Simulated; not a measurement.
The system is EuMg2Bi2.

```
Bi Eu Mg
1.0
     4.77160    0.00000    0.00000
    -2.38580    4.13233    0.00000
     0.00000    0.00000    7.83650
Bi Eu Mg
2 1 2
Direct
  0.33333 0.66667 0.75008
  0.66667 0.33333 0.24992
  0.00000 0.00000 0.00000
  0.33333 0.66667 0.37240
  0.66667 0.33333 0.62760
```

Alike in all runs: program unnamed; functional PBEsol; potentials or basis built-in PAW; cutoff 420 eV (not typed: the program's choice for these potentials); k mesh 7 × 7 × 4; occupations fermi-dirac, width 0.05 eV.

The same cell was started in several ways:

```csv
start,free energy over the lowest (meV/atom),net moment (μB),site or absolute moments (μB),gap
no spin polarisation,1467.7,-,-,none (metal or under the smearing width)
"collinear spin, ferromagnetic start of up to 8.5 μB",0.0,6.99,Bi -0.02; Eu +6.88; Mg -0.00,none (metal or under the smearing width)
"collinear spin, ferromagnetic start of up to 7 μB",0.0,6.99,Bi -0.02; Eu +6.88; Mg -0.00,none (metal or under the smearing width)
"collinear spin, random start of up to 2.24 μB",0.0,6.99,Bi -0.02; Eu +6.88; Mg -0.00,none (metal or under the smearing width)
```

Allowing spin polarisation gains 1468 meV/atom. A still lower state may exist.

Caveats: spin-orbit coupling is left out, which moves the levels of the heavy elements; without U or exact exchange the f levels are misplaced, which can close gaps and shift moments and volumes.

Time and hardware: 4 timed runs behind this (PBEsol single point; inputs of 5 atoms) took 14 to 40 s of wall time each, on 2 threads of Arm Neoverse N1. Launch command: `dft run input.yaml --threads 2 --pin off --max-ram 5632MiB --backend cpu --events-out ev --progress --plain --runs-dir out`. The hosts were shared with other jobs. The program was a development build.
